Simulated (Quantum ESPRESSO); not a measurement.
# AlAs (P1) in Quantum ESPRESSO: convergence with k mesh

Aim: find how far k mesh must go before the results for AlAs settle, at LDA. This setting moves, with any that are tied to it; all else stays.

All numbers are computed with Quantum ESPRESSO 7.5; they aren't measurements. Logs are shortened: lines on timing, memory, paths and dates and some standing lists are left out, and cuts for length are marked.

### 1 The cell of the first run

The typed cell holds 2 atoms: a = 4.003 Å, b = 4.003 Å, c = 4.003 Å, α = 60.00°, β = 60.00°, γ = 60.00°.

The cell isn't the ideal one: atoms moved at random, drawn with an rms of 0.02 Å.

### 2 With k mesh 1 × 1 × 1

pw.in reads:

```
&CONTROL
  calculation = 'scf'
  prefix = 'pwscf'
  outdir = './tmp'
  pseudo_dir = './pseudo'
  tprnfor = .true.
  tstress = .true.
  disk_io = 'nowf'
/
&SYSTEM
  ibrav = 0
  nat = 2
  ntyp = 2
  ecutwfc = 100
  nbnd = 20
  occupations = 'smearing'
  smearing = 'gaussian'
  degauss = 0.00734986
/
&ELECTRONS
  conv_thr = 4d-10
  electron_maxstep = 120
  mixing_beta = 0.5
/
ATOMIC_SPECIES
As    74.9216 As.upf
Al    26.9815 Al.upf
CELL_PARAMETERS angstrom
   0.0000000000    2.8304000000    2.8304000000
   2.8304000000    0.0000000000    2.8304000000
   2.8304000000    2.8304000000    0.0000000000
ATOMIC_POSITIONS crystal
As     0.7494770000    0.7484510000    0.7486050000
Al     0.0041090000    0.0002180000   -0.0014580000
K_POINTS automatic
1 1 1 0 0 0
```

Potentials or basis: PseudoDojo 0.4.1 SR LDA stringent.

Run with:

```console
OMP_NUM_THREADS=1 pw.x -in pw.in > pw.out
```

pw.out:

```text
This program is part of the open-source Quantum ESPRESSO suite
     for quantum simulation of materials; please cite
[... 6 lines left out ...]
     --------------------
     sticks:   dense  smooth     PW     G-vecs:    dense   smooth      PW
     Sum        1573    1573    385                41151    41151    5065

     Using Slab Decomposition

     bravais-lattice index     =            0
     lattice parameter (alat)  =       7.5642  a.u.
     unit-cell volume          =     306.0343 (a.u.)^3
     number of atoms/cell      =            2
     number of atomic types    =            2
     number of electrons       =        26.00
     number of Kohn-Sham states=           20
     kinetic-energy cutoff     =     100.0000  Ry
     charge density cutoff     =     400.0000  Ry
     scf convergence threshold =      4.0E-10
     mixing beta               =       0.5000
     number of iterations used =            8  plain     mixing
     Exchange-correlation= SLA  PW   NOGX NOGC
                           (   1   4   0   0   0   0   0)

     celldm(1)=   7.564177  celldm(2)=   0.000000  celldm(3)=   0.000000
     celldm(4)=   0.000000  celldm(5)=   0.000000  celldm(6)=   0.000000

     crystal axes: (cart. coord. in units of alat)
               a(1) = (   0.000000   0.707107   0.707107 )
               a(2) = (   0.707107   0.000000   0.707107 )
               a(3) = (   0.707107   0.707107   0.000000 )

     reciprocal axes: (cart. coord. in units 2 pi/alat)
               b(1) = ( -0.707107  0.707107  0.707107 )
               b(2) = (  0.707107 -0.707107  0.707107 )
               b(3) = (  0.707107  0.707107 -0.707107 )

     PseudoPot. # 1 for As read from file:
     As.upf
     Pseudo is Norm-conserving + core correction, Zval = 23.0
     Generated using ONCVPSP code by D. R. Hamann
     Using radial grid of 1326 points,  6 beta functions with:
                l(1) =   0
                l(2) =   0
                l(3) =   1
                l(4) =   1
                l(5) =   2
                l(6) =   2

     PseudoPot. # 2 for Al read from file:
     Al.upf
     Pseudo is Norm-conserving + core correction, Zval =  3.0
     Generated using ONCVPSP code by D. R. Hamann
     Using radial grid of 1854 points,  6 beta functions with:
                l(1) =   0
                l(2) =   0
                l(3) =   1
                l(4) =   1
                l(5) =   2
                l(6) =   2

     atomic species   valence    mass     pseudopotential
     As               23.00    74.92160     As( 1.00)
     Al                3.00    26.98150     Al( 1.00)

     No symmetry found

   Cartesian axes

     site n.     atom                  positions (alat units)
         1        As     tau(   1) = (   1.0585784   1.0593039   1.0591950  )
         2        Al     tau(   2) = (  -0.0008768   0.0018745   0.0030597  )

     number of k points=     1  Gaussian smearing, width (Ry)=  0.0073
                       cart. coord. in units 2pi/alat
        k(    1) = (   0.0000000   0.0000000   0.0000000), wk =   2.0000000

     Dense  grid:    41151 G-vectors     FFT dimensions: (  50,  50,  50)

     Check: negative core charge=   -0.000027

     Initial potential from superposition of free atoms

     starting charge      25.9976, renormalised to      26.0000
     Starting wfcs are   17 randomized atomic wfcs +    3 random wfcs

     Self-consistent Calculation

     iteration #  1     ecut=   100.00 Ry     beta= 0.50
     Davidson diagonalization with overlap
     ethr =  1.00E-02,  avg # of iterations =  8.0

     total energy              =    -620.27800934 Ry
     estimated scf accuracy    <       0.49935384 Ry

     iteration #  2     ecut=   100.00 Ry     beta= 0.50
     Davidson diagonalization with overlap
     ethr =  1.92E-03,  avg # of iterations =  2.0

     total energy              =    -620.35515161 Ry
     estimated scf accuracy    <       0.05278999 Ry

     iteration #  3     ecut=   100.00 Ry     beta= 0.50
     Davidson diagonalization with overlap
     ethr =  2.03E-04,  avg # of iterations =  1.0

     total energy              =    -620.35793273 Ry
     estimated scf accuracy    <       0.00872011 Ry

     iteration #  4     ecut=   100.00 Ry     beta= 0.50
     Davidson diagonalization with overlap
     ethr =  3.35E-05,  avg # of iterations =  2.0

     total energy              =    -620.35848580 Ry
     estimated scf accuracy    <       0.00029037 Ry

     iteration #  5     ecut=   100.00 Ry     beta= 0.50
     Davidson diagonalization with overlap
     ethr =  1.12E-06,  avg # of iterations =  4.0

     total energy              =    -620.35854203 Ry
     estimated scf accuracy    <       0.00005734 Ry

     iteration #  6     ecut=   100.00 Ry     beta= 0.50
     Davidson diagonalization with overlap
     ethr =  2.21E-07,  avg # of iterations =  2.0

     total energy              =    -620.35854662 Ry
     estimated scf accuracy    <       0.00000536 Ry

     iteration #  7     ecut=   100.00 Ry     beta= 0.50
     Davidson diagonalization with overlap
     ethr =  2.06E-08,  avg # of iterations =  2.0

     total energy              =    -620.35854673 Ry
     estimated scf accuracy    <       0.00000094 Ry

     iteration #  8     ecut=   100.00 Ry     beta= 0.50
     Davidson diagonalization with overlap
     ethr =  3.61E-09,  avg # of iterations =  2.0

     total energy              =    -620.35854700 Ry
     estimated scf accuracy    <       0.00000004 Ry

     iteration #  9     ecut=   100.00 Ry     beta= 0.50
     Davidson diagonalization with overlap
     ethr =  1.41E-10,  avg # of iterations =  2.0

     total energy              =    -620.35854701 Ry
     estimated scf accuracy    <          2.0E-09 Ry

     iteration # 10     ecut=   100.00 Ry     beta= 0.50
     Davidson diagonalization with overlap
     ethr =  7.60E-12,  avg # of iterations =  2.0

     End of self-consistent calculation

          k = 0.0000 0.0000 0.0000 (  5065 PWs)   bands (ev):

  -173.4269-117.3527-117.3506-117.3469 -24.9350 -24.9331 -24.9279 -24.9195
   -24.9190  -4.0470   7.8964   7.9388   8.0156   9.4020  11.2233  11.2680
    11.2941  15.3812  16.2304  16.2309

     the Fermi energy is     8.6213 ev

!    total energy              =    -620.35854701 Ry
     estimated scf accuracy    <          2.3E-10 Ry
     smearing contrib. (-TS)   =      -0.00000000 Ry
     internal energy E=F+TS    =    -620.35854701 Ry

     The total energy is F=E-TS. E is the sum of the following terms:
     one-electron contribution =    -604.40545696 Ry
     hartree contribution      =     289.43261933 Ry
     xc contribution           =     -64.45672142 Ry
     ewald contribution        =    -240.92898796 Ry

     convergence has been achieved in  10 iterations

     Forces acting on atoms (cartesian axes, Ry/au):

     atom    1 type  1   force =     0.00066210    0.00253205    0.00362847
     atom    2 type  2   force =    -0.00066210   -0.00253205   -0.00362847

     Total force =     0.006327     Total SCF correction =     0.000157

     Computing stress (Cartesian axis) and pressure

          total   stress  (Ry/bohr**3)                   (kbar)     P=      266.86
   0.00181375  -0.00000067  -0.00000019          266.81       -0.10       -0.03
  -0.00000067   0.00181409   0.00000128           -0.10      266.86        0.19
  -0.00000019   0.00000128   0.00181447           -0.03        0.19      266.92

=------------------------------------------------------------------------------=
   JOB DONE.
=------------------------------------------------------------------------------=
```

Run time: 1.4 s. Hardware: 1 thread of Intel Xeon 6975P-C (Granite Rapids), shared host; peak memory 0.07 GiB.

Results:

```yaml
Free_energy: -8440.4080 eV
Pressure: 26.7 GPa
Largest_force: 0.115 eV/Å
Band_gap_on_the_k_mesh: 1.39 eV, direct
```

### 3 With k mesh 2 × 2 × 2

Changes to pw.in since step 2:

```diff
@@ -35,2 +35,2 @@
 K_POINTS automatic
-1 1 1 0 0 0
+2 2 2 0 0 0
```

Potentials or basis: PseudoDojo 0.4.1 SR LDA stringent.

Run with:

```console
OMP_NUM_THREADS=1 pw.x -in pw.in > pw.out
```

It took 7.1 s on 1 thread of Intel Xeon 6975P-C (Granite Rapids), shared host; peak memory 0.08 GiB.

What came out:

| Property | Result |
| --- | --- |
| Free energy | -8453.0537 eV |
| Pressure | 3.4 GPa |
| Largest force | 0.209 eV/Å |
| Band gap on the k mesh | 0.98 eV, indirect (least direct gap 1.65 eV) |

### 4 With k mesh 3 × 3 × 3

Changes to pw.in since step 3:

```diff
@@ -35,2 +35,2 @@
 K_POINTS automatic
-2 2 2 0 0 0
+3 3 3 0 0 0
```

Run with:

```console
OMP_NUM_THREADS=1 pw.x -in pw.in > pw.out
```

Run time: 12 s. Hardware: 1 thread of Intel Xeon 6975P-C (Granite Rapids), shared host; peak memory 0.09 GiB.

What came out:

```yaml
Free_energy: -8454.6567 eV
Pressure: -0.5 GPa
Largest_force: 0.204 eV/Å
Band_gap_on_the_k_mesh: 1.73 eV, direct
```

### 5 With k mesh 4 × 4 × 4

Changes to pw.in since step 4:

```diff
@@ -35,2 +35,2 @@
 K_POINTS automatic
-3 3 3 0 0 0
+4 4 4 0 0 0
```

Run with:

```console
OMP_NUM_THREADS=1 pw.x -in pw.in > pw.out
```

Wall time 29 s (1 thread of Intel Xeon 6975P-C (Granite Rapids), shared host); peak memory 0.12 GiB.

Results (log left out):

| Quantity | Value |
| --- | --- |
| Free energy | -8454.9835 eV |
| Pressure | -1.3 GPa |
| Largest force | 0.202 eV/Å |
| Band gap on the k mesh | 1.24 eV, indirect (least direct gap 1.76 eV) |

### 6 With k mesh 5 × 5 × 5

Changes to pw.in since step 5:

```diff
@@ -35,2 +35,2 @@
 K_POINTS automatic
-4 4 4 0 0 0
+5 5 5 0 0 0
```

Potentials or basis: PseudoDojo 0.4.1 SR LDA stringent.

Run with:

```console
OMP_NUM_THREADS=1 pw.x -in pw.in > pw.out
```

It took 50 s on 1 thread of Intel Xeon 6975P-C (Granite Rapids), shared host; peak memory 0.17 GiB.

Results (log left out):

* Free energy: -8455.0688 eV
* Pressure: -1.5 GPa
* Largest force: 0.201 eV/Å
* Band gap on the k mesh: 1.48 eV, indirect (least direct gap 1.77 eV)

### 7 With k mesh 6 × 6 × 6

Changes to pw.in since step 6:

```diff
@@ -35,2 +35,2 @@
 K_POINTS automatic
-5 5 5 0 0 0
+6 6 6 0 0 0
```

Run with:

```console
OMP_NUM_THREADS=1 pw.x -in pw.in > pw.out
```

It took 80 s on 1 thread of Intel Xeon 6975P-C (Granite Rapids), shared host; peak memory 0.24 GiB.

The run converged. Its results:

```
Free energy            : -8455.0943 eV
Pressure               : -1.6 GPa
Largest force          : 0.201 eV/Å
Band gap on the k mesh : 1.28 eV, indirect (least direct gap 1.77 eV)
```

### 8 Summary

```csv
k mesh,"energy less the tightest run, at zero smearing (meV/atom)",pressure (GPa),largest force (eV/Å),gap on the mesh (eV),SCF cycles,CPU time (s),peak memory (GiB)
1 × 1 × 1,7343.15,26.69,0.115,1.386,10,1.4,0.07
2 × 2 × 2,1020.30,3.41,0.209,0.984,9,7.1,0.08
3 × 3 × 3,218.79,-0.50,0.204,1.730,9,12,0.09
4 × 4 × 4,55.42,-1.30,0.202,1.245,9,29,0.12
5 × 5 × 5,12.75,-1.51,0.201,1.483,9,50,0.17
6 × 6 × 6,0.00,-1.56,0.201,1.277,8,80,0.24
```

Against the tightest run, the pressure stays within 0.1 GPa from 5 × 5 × 5 on; the largest force stays within 0.005 eV/Å from 3 × 3 × 3 on. Not settled before the last step: the energy (to 1 meV/atom), the gap on the mesh (to 0.01 eV). Meshes of other sizes hit other points, so gaps and Fermi surfaces needn't settle smoothly. The tightest run that finished is the yardstick and may itself not be fully converged.
